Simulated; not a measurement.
Relaxed structure of CH3NH2 on the (100) surface of MgO, one molecule per 35.4 Å² (the molecule's atoms stand last):

```yaml
crystal:
  lattice:
    - [5.95062, 0.00000, 0.00000]
    - [0.00000, 5.95062, 0.00000]
    - [0.00000, 0.00000, 26.65908]
  atoms:
    - { symbol: Mg, position: [0.25000, 0.25000, 0.30009] }
    - { symbol: Mg, position: [0.25000, 0.75000, 0.30009] }
    - { symbol: Mg, position: [0.75000, 0.25000, 0.30009] }
    - { symbol: Mg, position: [0.75000, 0.75000, 0.30009] }
    - { symbol: O, position: [0.50000, 0.50000, 0.30009] }
    - { symbol: O, position: [0.50000, 0.00000, 0.30009] }
    - { symbol: O, position: [0.00000, 0.50000, 0.30009] }
    - { symbol: O, position: [0.00000, 0.00000, 0.30009] }
    - { symbol: Mg, position: [0.50000, 0.50000, 0.37900] }
    - { symbol: Mg, position: [0.50000, 0.00000, 0.37900] }
    - { symbol: Mg, position: [0.00000, 0.50000, 0.37900] }
    - { symbol: Mg, position: [0.00000, 0.00000, 0.37900] }
    - { symbol: O, position: [0.75000, 0.75000, 0.37900] }
    - { symbol: O, position: [0.75000, 0.25000, 0.37900] }
    - { symbol: O, position: [0.25000, 0.75000, 0.37900] }
    - { symbol: O, position: [0.25000, 0.25000, 0.37900] }
    - { symbol: Mg, position: [0.74911, 0.75087, 0.45833] }
    - { symbol: Mg, position: [0.74914, 0.24914, 0.45830] }
    - { symbol: Mg, position: [0.25090, 0.75086, 0.45833] }
    - { symbol: Mg, position: [0.25086, 0.24914, 0.45829] }
    - { symbol: O, position: [0.00000, 0.99977, 0.45792] }
    - { symbol: O, position: [0.00000, 0.50015, 0.45763] }
    - { symbol: O, position: [0.50000, 0.99986, 0.45865] }
    - { symbol: O, position: [0.50000, 0.50020, 0.45796] }
    - { symbol: Mg, position: [0.00001, 0.00036, 0.53548] }
    - { symbol: Mg, position: [0.00001, 0.49971, 0.53562] }
    - { symbol: Mg, position: [0.49999, 0.00150, 0.54081] }
    - { symbol: Mg, position: [0.50000, 0.49989, 0.53558] }
    - { symbol: O, position: [0.24762, 0.25219, 0.53847] }
    - { symbol: O, position: [0.24752, 0.74751, 0.53893] }
    - { symbol: O, position: [0.75240, 0.25218, 0.53847] }
    - { symbol: O, position: [0.75250, 0.74751, 0.53894] }
    - { symbol: C, position: [0.50072, 0.19387, 0.65339] }
    - { symbol: N, position: [0.50024, 0.98308, 0.62499] }
    - { symbol: H, position: [0.35197, 0.29141, 0.64239] }
    - { symbol: H, position: [0.64946, 0.29110, 0.64224] }
    - { symbol: H, position: [0.50109, 0.17317, 0.69451] }
    - { symbol: H, position: [0.36203, 0.88699, 0.63241] }
    - { symbol: H, position: [0.63839, 0.88670, 0.63228] }
```

Theory: DFT PBE+D3(BJ), scalar-relativistic, plane waves, PAW. Plane waves to 420 eV, a k mesh through Γ of 3×3×1 on the computed 39-atom cell and Gaussian smearing (0.05 eV); no spin polarisation. The cell repeats along c with a dipole correction in the vacuum.

The slab and the molecular layer are also computed alone at these places.

**Question.** How does the adsorption energy per molecule split into interaction and deformation?

**Answer.** E_ads = -0.766 eV: interaction of the rigid parts -0.839 eV, deformation of the slab +0.067 eV, deformation of the molecule with its lateral interactions +0.006 eV.

**Question.** How much charge moves across the plane at z = 15.54 Å, midway between slab and molecule?

**Answer.** No net charge (under 0.01 e); half the integral of |Δρ| is 0.22 e.

**Question.** How does the density difference (whole less rigid parts, positive where electrons gather), summed over the plane, run along c?

**Answer.** (z (Å), Δρ (e/Å)): (6.07, 0.000), (6.22, 0.000), (6.52, 0.000), (6.66, 0.000), (6.96, 0.000), (7.11, 0.000), (7.41, 0.000), (7.55, 0.000), (7.85, 0.000), (8.00, 0.000), (8.15, 0.000), (8.44, 0.000), (8.59, 0.000), (8.89, 0.000), (9.03, 0.000), (9.33, 0.000), (9.48, 0.000), (9.77, 0.000), (9.92, 0.000), (10.22, 0.000), (10.37, 0.000), (10.52, 0.000), (10.81, 0.000), (10.96, 0.000), (11.26, 0.001), (11.40, 0.001), (11.70, 0.000), (11.85, 0.000), (12.14, -0.001), (12.29, 0.000), (12.44, 0.001), (12.74, -0.001), (12.89, -0.003), (13.18, -0.007), (13.33, -0.008), (13.63, -0.010), (13.77, -0.010), (14.07, -0.001), (14.22, 0.012), (14.51, -0.012), (14.66, -0.040), (14.81, -0.042), (15.11, 0.005), (15.25, 0.035), (15.55, 0.082), (15.70, 0.092), (16.00, 0.068), (16.14, 0.030), (16.44, -0.037), (16.59, -0.019), (16.74, 0.001), (17.03, -0.029), (17.18, -0.036), (17.48, -0.029), (17.62, -0.023), (17.92, -0.012), (18.07, -0.008), (18.37, -0.005), (18.51, -0.005), (18.81, -0.005), (18.96, -0.004), (19.11, -0.004), (19.40, -0.002), (19.55, -0.002), (19.85, -0.001), (19.99, -0.001), (20.29, 0.000), (20.44, 0.000), (20.73, 0.000), (20.88, 0.000)

Wall times, where recorded: PBE+D3(BJ) cell relaxation (2 atoms), 1.9 s; PBE+D3(BJ) single point (3 runs, 7 to 39 atoms), 2.3 to 31 s each; PBE+D3(BJ) relaxation (4 runs, 7 to 39 atoms), 23 s to 20 min each. They ran on 4 threads of Arm Neoverse V2 or Intel Xeon Platinum 8375C (Ice Lake). Launch command of the longest: `dft run input.yaml --threads 4 --pin off --max-ram 10240MiB --backend cpu --events-out ev --progress --plain --runs-dir out`. This isn't a like-for-like benchmark. The hosts were shared, so the times are rough. The program was a development build.
